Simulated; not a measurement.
Crystal: CsAu.

```xyz
2
Lattice="4.2580 0.0000 0.0000 0.0000 4.2580 0.0000 0.0000 0.0000 4.2580" Properties=species:S:1:pos:R:3 pbc="T T T"
Au    0.0000    0.0000    0.0000
Cs    2.1290    2.1290    2.1290
```

Base run:

- Program: an electronic-structure code
- Functional: PBE0
- Potentials or basis: all-electron PAW datasets made for the crystal
- Cutoff: 340 eV (chosen from the basis error)
- k mesh: 4 × 4 × 4
- Occupations: fermi-dirac, width 0.05 eV
- Spin: no spin polarisation

Its results: band gap on the k mesh 1.76 eV, indirect (least direct gap 2.40 eV); pressure 1.1 GPa.

Q: The run is repeated on the same cell with these changes: functional from PBE0 to PBE; cutoff from 340 eV (chosen from the basis error) to 240 eV (chosen from the basis error). What comes out?

A: Band gap on the k mesh 0.97 eV, indirect (least direct gap 1.57 eV); pressure 1.1 GPa.

PBE0 gives the wider gap, since exact exchange removes part of the self-interaction.

Caveats: spin-orbit coupling is left out, which moves the levels of the heavy elements.

A k mesh can miss the band edges.

The runs don't all hold the same shells in valence.

Wall times with 2 atoms in the input: PBE single point, 3.3 s; PBE0 single point, 2.3 min. They ran on one thread of Intel Xeon 6975P-C (Granite Rapids). The times give a sense of scale, and aren't a controlled comparison. The hosts were shared, so the times are rough. The program was a development build.
